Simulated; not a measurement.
LuN (started from an entry of an open crystallographic database), relaxed with r2SCAN, was run in a PAW code under altered settings. All numbers are computed, without spin polarisation but where a row says otherwise.

```xyz
2
Lattice="0.0000 2.3689 2.3689 2.3689 0.0000 2.3689 2.3689 2.3689 0.0000" Properties=species:S:1:pos:R:3 pbc="T T T"
Lu    0.0000    0.0000    0.0000
N     2.3689    2.3689    2.3689
```

The base run's other keys:
```yaml
kpoints:
  mp_grid: { grid: [4, 4, 4] }
hamiltonian:
  xc: hse06
scf:
  occupations: { method: fermi_dirac, width: 0.02 }
  n_extra_bands: 4
```

It takes 21 iterations with 531 plane waves at 420 eV and 8 k points, and leaves a mean stress of +3.18 GPa. The gap over this mesh is 0.838 eV. It ran on 4 threads of Arm Neoverse N1, with other jobs on the host.

Outcomes, with energy and stress as changes against the base:
```
                                     setting    outcome  ΔF (meV/atom)  Δ mean stress (GPa)  gap on the mesh (eV)  iterations  wall time
   PBE hybrid, exx coeff 0.75, omega 0.5 1/Å  converged              –                 -1.5                 1.614          24       10 s
    PBE hybrid, exx coeff 0.1, omega 0.1 1/Å  converged              –                 +0.6                 0.306          17      7.3 s
    PBE hybrid, exx coeff 1.0, omega 0.1 1/Å  converged              –                 -4.8                 5.873          29       11 s
                          hamiltonian.xc: hf  converged              –                +13.8                 7.723          34       10 s
PBE hybrid, exx coeff -0.2, omega 0.2078 1/Å    refused              –                    –                     –           –     0.04 s
            scf.mixing.preconditioner: resta  converged            0.0                  0.0                 0.838          23      7.9 s
```
A dash marks a value that wasn't obtained or can't be compared. Stress is positive in compression. The base took 8.2 s.

- PBE hybrid, exx coeff 0.75, omega 0.5 1/Å. That is 75 % exact exchange, screened with ω = 0.5 1/Å, against HSE06's 25 % screened at 0.208 1/Å. The mean stress moves by -1.5 GPa and the gap on the mesh by +0.776 eV (to 1.614). Totals of different functionals aren't comparable.
- PBE hybrid, exx coeff 0.1, omega 0.1 1/Å. That is 10 % exact exchange, screened with ω = 0.1 1/Å, against HSE06's 25 % screened at 0.208 1/Å. The mean stress moves by +0.6 GPa and the gap on the mesh by -0.532 eV (to 0.306). Totals of different functionals aren't comparable. The program warns that on this mesh the truncation of the exchange isn't bounded, so part of the change can be an error of the mesh.
- PBE hybrid, exx coeff 1.0, omega 0.1 1/Å. That is 100 % exact exchange, screened with ω = 0.1 1/Å, against HSE06's 25 % screened at 0.208 1/Å. The mean stress moves by -4.8 GPa and the gap on the mesh by +5.035 eV (to 5.873). Totals of different functionals aren't comparable. The program warns that on this mesh the truncation of the exchange isn't bounded, so part of the change can be an error of the mesh.
- hamiltonian.xc: hf. The mean stress moves by +13.8 GPa and the gap on the mesh by +6.886 eV (to 7.723). It's another functional on the same cell, so totals aren't comparable.
- PBE hybrid, exx coeff -0.2, omega 0.2078 1/Å. The program doesn't start. Error: invalid value for `hamiltonian.xc.exx.coeff`: must be finite and in (0, 1]; got -0.2

Within 1 meV an atom, 0.1 GPa and 0.005 eV of the base stay: scf.mixing.preconditioner: resta.

The runs are scalar-relativistic, without spin-orbit coupling.

The stress of a hybrid is loosely converged in these runs.

The meshes of the hybrids are coarse, so their gaps aren't converged to the digits shown.
